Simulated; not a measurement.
**BaReH9: field gradients at two levels of theory**

Cell: a Materials Project structure (computed, not necessarily an observed phase).

Space group P2_1/m (No. 11); a = 5.1971, b = 9.5165, c = 5.2299 Å, β = 115.85°.

```
site  Wyckoff  site symmetry       x       y       z
  Ba       2a             -1  0.0000  0.5000  0.0000
  Re       2e              m  0.6516  0.2500  0.3944
  H5       2e              m  0.7154  0.2500  0.1005
  H7       2e              m  0.2928  0.2500  0.1749
  H9       2e              m  0.8416  0.2500  0.7476
 H11       4f              1  0.5012  0.3547  0.5563
 H15       4f              1  0.9442  0.3565  0.4909
 H19       4f              1  0.5606  0.4071  0.2296
```

One atom of each set is listed.

First run. Computed with an electronic-structure code: DFT, PBE, plane waves and PAW, scalar-relativistic, 420 eV cutoff, Γ-centred 6×3×6 k-points, Fermi–Dirac smearing 0.02 eV.

| site | V_zz (10²¹ V/m²) | η |
| --- | --- | --- |
| Ba | 7.73 | 0.77 |
| Re | -6.19 | 0.65 |
| H5 | 1.16 | 0.10 |
| H7 | 1.19 | 0.22 |
| H9 | 1.33 | 0.21 |
| H11 | 1.15 | 0.11 |
| H15 | 1.15 | 0.13 |
| H19 | 1.27 | 0.16 |

Second run. The same atoms and settings, except that the functional is r2SCAN and the cutoff is 500 eV.

(1) What does the second run give?

Results:

(1) 

```tsv
site	V_zz	η	change of V_zz
Ba	7.89	0.80	+0.16
Re	-6.03	0.66	+0.16
H5	1.14	0.11	-0.02
H7	1.18	0.24	-0.01
H9	1.31	0.22	-0.02
H11	1.13	0.12	-0.02
H15	1.13	0.14	-0.02
H19	1.25	0.17	-0.02
```

The largest change of V_zz is on Re, from -6.19 to -6.03. In per cent, |V_zz| changes by +2 on Ba, -3 on Re, -1 on H (all sites that start above 0.5).

Spin–orbit coupling is left out, which by the program's warning shifts gradients at and beside heavy atoms such as Re by some per cent, and by up to a factor of two.
For the second run: The largest force is 0.3 eV/Å, so the atoms aren't at the calculated equilibrium and relaxing them would move these values.

Cost: of two timed runs behind this (inputs of 22 atoms), the shorter took 49 s of wall time and the longer 1.7 min, on one thread of Arm Neoverse V1. Launch command: `dft run input.yaml --threads 1 --pin off --max-ram 2560MiB --backend cpu --events-out ev --progress --plain --runs-dir out`. The hosts were shared with other jobs. The program was a development build.
